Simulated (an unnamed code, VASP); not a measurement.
## TlCl in VASP and in the unnamed code

File INCAR:

```
ALGO = Normal
EDIFF = 1E-6
ENCUT = 520
GGA = PE
ISIF = 2
ISMEAR = 0
IVDW = 12
LASPH = True
LCHARG = False
LREAL = False
LWAVE = False
NBANDS = 17
NELM = 80
PREC = Accurate
SIGMA = 0.05
```

File KPOINTS:

```
k-points
0
Gamma
  8 8 8
```

POSCAR

```
TlCl
1.0
    3.8340000000      0.0000000000      0.0000000000
    0.0000000000      3.8340000000      0.0000000000
    0.0000000000      0.0000000000      3.8340000000
Tl Cl
1 1
Direct
    0.0000000000      0.0000000000      0.0000000000
    0.4887059806      0.4887059806      0.4887059806
```

Input for the unnamed code:

```yaml
crystal:
  lattice:
    - [3.834, 0.0, 0.0]
    - [0.0, 3.834, 0.0]
    - [0.0, 0.0, 3.834]
  atoms:
    - { symbol: Tl, position: [0.0, 0.0, 0.0] }
    - { symbol: Cl, position: [0.4887059806, 0.4887059806, 0.4887059806] }
basis:
  ecutwfc: 420
kpoints:
  mp_grid: { grid: [8, 8, 8] }
hamiltonian:
  xc: pbe
  dispersion: d3bj
scf:
  occupations: { method: gaussian, width: 0.05 }
output:
  forces: true
  stress: true
  eigenvalues: true
```

Change from the starting cell: all Cl atoms moved +0.075 Å, as atom 2 towards its neighbour atom 1 (Tl) at 3.320 Å.

Alike in both runs: task single point; functional PBE; dispersion D3(BJ); k mesh 8 × 8 × 8; occupations gaussian, width 0.05 eV; no spin polarisation.

|  | VASP | unnamed code |
| --- | --- | --- |
| version | VASP 6.6.1 | unnamed code |
| potentials or method | VASP PAW PBE potentials, release 64 (Tl_d, Cl) | scalar-relativistic, plane waves, PAW |
| plane-wave cutoff (eV) | 520 | 420 |
| valence electrons in the cell | 20 | 20 |

|  | VASP | unnamed code | unnamed code less VASP |
| --- | --- | --- | --- |
| gap on the k mesh at the Fermi level (eV) | 2.09 | 2.08 | -0.007 |
| least direct gap on the mesh (eV) | 2.09 | 2.08 | -0.007 |
| pressure (GPa) | 0.4 | 0.4 | +0.07 |
| rms of the force components (eV/Å) | 0.015 | 0.016 | 0.0000 |

Atom by atom the forces differ by 0.000 eV/Å (rms over components). The unnamed code warned: «dispersion_switch_in_reach».

Caveats: spin-orbit coupling is left out, which as a rule narrows the gap of such compounds by several tenths of an eV. A k mesh can miss the band edges.
